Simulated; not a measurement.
# TlS: distorted cells

All numbers below come from an electronic-structure code, DFT PBE, scalar-relativistic, plane waves, PAW.

Plane waves to 420 eV, a k mesh through Γ of 10×10×10 on the computed 2-atom cell and Gaussian smearing (0.10 eV); no spin polarisation.

Reference cell:

```
CELL_PARAMETERS angstrom
3.59564 0.00000 0.00000
0.00000 3.59564 0.00000
0.00000 0.00000 3.59564
ATOMIC_POSITIONS crystal
Tl 0.50000 0.50000 0.50000
S 0.00000 0.00000 0.00000
```

Each variant moves atoms of this cell by the vectors given, if any (Å), and then applies a symmetric strain (tensor components, Cartesian axes). The reference cell isn't relaxed at this level. Energies are per atom at zero smearing, counted from the lowest variant. Pressure is positive in compression.

1. strain (xx yy zz yz xz xy, %) -1.22 -2.09 -1.85 0.22 0.43 -0.23; moves: Tl1 (0.111, 0.101, 0.006); S2 (-0.111, -0.101, -0.006)
2. strain (xx yy zz yz xz xy, %) 3.71 3.00 2.93 0.17 -0.26 0.48; moves: Tl1 (-0.020, 0.006, 0.022); S2 (0.020, -0.006, -0.022)
3. strain (xx yy zz yz xz xy, %) -4.24 4.76 4.76 0.00 0.00 0.00
4. strain (xx yy zz yz xz xy, %) -4.13 -0.38 1.13 -1.45 -0.47 1.13; moves: Tl1 (0.056, -0.082, -0.013); S2 (-0.056, 0.082, 0.013)
5. strain (xx yy zz yz xz xy, %) 2.36 4.22 -2.71 0.00 0.00 1.77; moves: Tl1 (-0.093, -0.036, 0.000); S2 (0.093, 0.036, 0.000)

```json
{"variant": "1", "ΔE (meV/atom)": "12.7", "P (GPa)": "4.11", "largest force (eV/Å)": "0.19", "space group": "P1"}
{"variant": "2", "ΔE (meV/atom)": "15.9", "P (GPa)": "-2.93", "largest force (eV/Å)": "0.03", "space group": "P1"}
{"variant": "3", "ΔE (meV/atom)": "10.7", "P (GPa)": "-1.19", "largest force (eV/Å)": "0.00", "space group": "P4/mmm"}
{"variant": "4", "ΔE (meV/atom)": "8.1", "P (GPa)": "2.74", "largest force (eV/Å)": "0.12", "space group": "P1"}
{"variant": "5", "ΔE (meV/atom)": "0.0", "P (GPa)": "-0.63", "largest force (eV/Å)": "0.03", "space group": "Pm"}
```

Spin–orbit coupling is left out, which can shift energies with elements as heavy as these. Spin polarisation was left out, and a magnetic state may lie lower.

Timing: 5 timed runs behind this (PBE single point; inputs of 2 atoms) took 8.9 to 68 s of wall time each (median 44 s), on one thread (processor not recorded). Launch command: `dft run input.yaml --threads 1 --pin off --max-ram 1331MiB --backend cpu --events-out ev --progress --plain --runs-dir out`. The program was a development build.
